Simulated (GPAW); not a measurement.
The system is TePtSe.

```
Pt Te Se
1.0
     3.90767    0.00000    0.00000
    -1.95383    3.38414    0.00000
     0.00000    0.00000    5.34241
Pt Te Se
1 1 1
Direct
  0.33333 0.66667 0.99249
  0.00000 0.00000 0.25261
  0.66667 0.33333 0.75490
```

The cell comes from a database or a generator and needn't be the stable form of this composition.

Program: GPAW 26.7.0. Alike in all runs: no spin polarisation; cell as given; k mesh 6 × 6 × 4; smearing fermi-dirac 0.05 eV.

Problem. Order these runs on this cell by their pressure, lowest first.
A. level PBEsol; potentials or basis PAW data sets generated in the run's folder for this functional, pw; cutoff (eV) 600; maxiter 150; band path GMKGALHA,LM,KH; band points 80
B. level r2SCAN; potentials or basis GPAW PAW data sets (gpaw-data 1.2.1), pw; cutoff (eV) 600; maxiter 150; band path GMKGALHA,LM,KH; band points 80
C. level LDA; potentials or basis the program's PAW data sets (release 1.2.1) made for this functional, pw; cutoff (eV) 450; maxiter 120; convergence default

Solution. C (-5.4 GPa), A (-2.8 GPa), B (-0.3 GPa).

Caveats: the PAW data sets were made with another functional, which shifts forces and pressure a little (some runs); the cutoff is short for stress and forces, so pressures can be off by a GPa or more (some runs).

Not every run made on this cell is shown here.

Wall-clock times with 3 atoms in the input: LDA single point, 13 s; PBEsol band structure, 92 s; r2SCAN band structure, 4.1 min. They ran on one thread of Arm Neoverse V2. Each time covers all that its run computed. The hosts were shared with other jobs.
